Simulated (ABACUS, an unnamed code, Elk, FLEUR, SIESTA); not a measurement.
# Sr: energy against volume and a worked fit

```
CELL_PARAMETERS angstrom
0.00000 3.04235 3.04235
3.04235 0.00000 3.04235
3.04235 3.04235 0.00000
ATOMIC_POSITIONS crystal
Sr 0.00000 0.00000 0.00000
```

The cell was scaled at fixed shape and fractions and run with SIESTA, files PseudoDojo sr-pbe-0.4.1-standard, DZP (energy shift 0.003 Ry; two zetas on semicore shells; d shell added on Sr); PBE, k mesh 8 × 8 × 8 on the cell of 1 atom, fermi-dirac occupations of 0.05 eV, no spin polarisation, no spin-orbit coupling. Energies are those that the program minimises, any entropy of the smearing included. For a metal such a mesh isn't converged to the digits shown.

```tsv
V (Å³/atom)	energy over the lowest row (meV/atom)
52.9402	1.796
54.0666	0.000
55.1929	?
56.3193	1.829
57.4457	5.107
58.5721	9.788
59.6985	15.733
```

**Question.** Fit the third-order Birch-Murnaghan form, give V0, B0 and B′, and predict the energy left open.

**Answer.** With y = (V0/V)^(2/3), E = E0 + (9 V0 B0/16) [(y - 1)³ B′ + (y - 1)² (6 - 4y)]. Least squares through the rows shown give V0 = 54.5828 Å³/atom, E0 = -0.186 meV, B0 = 12.25 GPa (1 eV/Å³ = 160.218 GPa) and B′ = 3.69, with a largest miss of 0.005 meV. At V = 55.1929 the form with these constants gives 0.070 meV; the run gave 0.053 meV an atom. Other set-ups at this level, from all their volumes (Å³/atom, GPa): ABACUS, PseudoDojo NC SR 0.4.1 PBE standard, plane waves: V0 54.694, B0 11.7; the unnamed code, unnamed-code PAW (earlier soft set): V0 54.694, B0 11.7; Elk, all-electron APW+lo, large basis: V0 54.700, B0 11.73; FLEUR, all-electron, FLAPW: V0 54.694, B0 11.7.

Wall time: PBE equation of state in the unnamed code, 5.2 s on one thread. The hosts were shared, so the times are rough. The unnamed code was a development build.
